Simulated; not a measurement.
Symmetry broken, then relaxed in SiO₂

All numbers below come from an electronic-structure code, DFT PBE, scalar-relativistic, plane waves, PAW. The runs took a 420 eV cutoff, a Γ-centred 6×4×6 mesh and Gaussian smearing (0.05 eV). No spin polarisation. Energies are free energies at this smearing, counted from the undisturbed cell; pressure is positive in compression.

Zero of the scan (relaxed at this level; this form isn't the usual structure):

```xyz
12
Lattice="4.1147 0.0000 0.0000 0.0000 5.0816 0.0000 0.0000 0.0000 4.5262" Properties=species:S:1:pos:R:3 pbc="T T T"
Si    2.0574    1.7688    3.3946
Si    0.0000    0.7720    1.1315
Si    2.0574    3.3128    1.1315
Si    0.0000    4.3096    3.3946
O     1.1072    3.1384    2.6247
O     3.1645    4.4839    1.9015
O     0.9502    4.4839    0.3616
O     3.0075    3.1384    4.1646
O     1.1072    1.9432    0.3616
O     3.1645    0.5976    4.1646
O     0.9502    0.5976    2.6247
O     3.0075    1.9432    1.9015
```

The atoms are displaced (Å, in the unstrained cell):

| atom | ux | uy | uz |
| --- | --- | --- | --- |
| Si1 | -0.034 | 0.162 | 0.123 |
| Si2 | 0.054 | 0.233 | 0.155 |
| Si3 | 0.126 | -0.137 | -0.298 |
| Si4 | -0.146 | -0.024 | 0.042 |
| O5 | -0.011 | -0.004 | -0.147 |
| O6 | -0.136 | 0.022 | 0.173 |
| O7 | -0.088 | -0.184 | 0.164 |
| O8 | -0.038 | 0.304 | -0.117 |
| O9 | -0.055 | -0.248 | 0.034 |
| O10 | 0.110 | -0.036 | -0.168 |
| O11 | 0.248 | -0.152 | 0.093 |
| O12 | -0.030 | 0.064 | -0.054 |

The cell is strained by (-0.0032, -0.0089, -0.0008, 0.0068, 0.0040, -0.0272) (xx, yy, zz, yz, xz, xy; engineering shear). Cell and atoms are then relaxed.

Task: Does the relaxation return to the undisturbed structure?

Result: Yes (up to a choice of domain or origin): same space group and volume, and an energy 0.0 meV/atom from it. The disturbance itself cost 938.6 meV/atom. The final space group reads Pbcn (tolerance 0.05 Å) and the volume changes by -0.01 %.

Final structure:

```
CELL_PARAMETERS angstrom
4.11445 -0.00023 0.00001
-0.00028 5.08157 0.00005
0.00001 0.00005 4.52588
ATOMIC_POSITIONS crystal
Si 0.50002 0.34808 0.75001
Si 0.99997 0.15191 0.25001
Si 0.49997 0.65191 0.24999
Si 0.00002 0.84808 0.74999
O 0.26908 0.61760 0.57989
O 0.76909 0.88240 0.42011
O 0.23092 0.88240 0.07989
O 0.73091 0.61761 0.92011
O 0.26909 0.38239 0.07989
O 0.76908 0.11760 0.92011
O 0.23091 0.11761 0.57989
O 0.73092 0.38240 0.42011
```

The relaxation, step by step (energy from the first step; small jumps at an unchanged geometry come where the plane waves are selected anew for the new cell):

```csv
step,ΔE (meV/atom),largest force component (eV/Å),pressure (GPa)
1,0.0,14.236,32.28
2,-549.8,7.561,8.17
3,-892.2,2.355,14.87
4,-937.4,0.093,-0.78
5,-937.7,0.033,0.15
6,-937.7,0.008,-0.01
7,-938.6,0.008,0.26
8,-938.6,0.001,0.01
9,-938.6,0.001,0.02
```

Cost: 3 runs of about 6.2 core-minutes in all, on Arm Neoverse V2 (shared hosts).